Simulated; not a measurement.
What moves the field gradients of ZrO2?

Cell of run 1: a measured structure from the Crystallography Open Database (COD).

Space group P2_1/c (No. 14); a = 5.0910, b = 5.2093, c = 5.2320 Å, β = 98.71°.

```csv
site,Wyckoff,site symmetry,x,y,z
Zr,4e,1,0.2761,0.0388,0.2080
O5,4e,1,0.0775,0.3501,0.3278
O9,4e,1,0.4449,0.7591,0.4870
```

One atom of each set is listed.

Relaxed positions (PBE, cell held):

Zr (0.2770, 0.0408, 0.2102)
O5 (0.0804, 0.3554, 0.3249)
O9 (0.4456, 0.7598, 0.4836)

All runs are DFT with the program (plane waves and PAW, scalar-relativistic unless spin–orbit coupling is named, Γ-centred meshes, Fermi–Dirac smearing where given) in this cell.

Run 1: PBE, gradients read without the response of the cores, atoms as given; 420 eV, 5×5×5 k-points, smearing 0.02 eV.
Run 2: PBE, gradients read without the response of the cores, atoms relaxed; 420 eV, 5×5×5 k-points, smearing 0.02 eV.
Run 3: r2SCAN, gradients read without the response of the cores, at the relaxed atoms; 500 eV, 5×5×5 k-points, smearing 0.02 eV.
Run 4: PBE with spin–orbit coupling, gradients read without the response of the cores, at the relaxed atoms; 420 eV, 5×5×5 k-points, smearing 0.02 eV.

(1) What does each run give, and what moves the gradients most?

Results:

(1) 

```tsv
run	Zr V_zz (η)	O5 V_zz (η)	O9 V_zz (η)
1	6.35 (0.33)	1.34 (0.74)	-1.14 (0.73)
2	6.60 (0.27)	1.37 (0.92)	-1.26 (0.79)
3	6.66 (0.27)	1.36 (1.00)	-1.33 (0.75)
4	6.61 (0.27)	1.37 (0.92)	-1.26 (0.79)
```

V_zz in 10²¹ V/m². Against run 1, the gradient tensors on these sites move by at most 1.10 in run 2 (Zr), 1.09 in run 3 (Zr), 1.10 in run 4 (Zr). Taken one at a time, the positions of the atoms (as given or relaxed) move the tensors on these sites by up to 1.10 (largest principal value of the change, on Zr), the functional (r2SCAN with its higher cutoff) by 0.09 (O9), spin–orbit coupling by 0.01.

In run 1 the atoms aren't at the calculated equilibrium (largest force 0.27 eV/Å). The cell isn't the equilibrium one in runs 1, 2, 4 (calculated pressure 9, 8, 8 GPa), and the entry's cell may itself be off.

Time and hardware: 4 timed runs behind this (inputs of 12 atoms) took 20 s to 2.6 min of wall time each, on one thread of Intel Xeon Platinum 8259CL (Skylake/Cascade Lake). Launch command: `dft run input.yaml --threads 1 --pin off --max-ram 3072MiB --backend cpu --events-out ev --progress --plain --runs-dir out`. The hosts were shared, so the times are rough. The program was a development build.
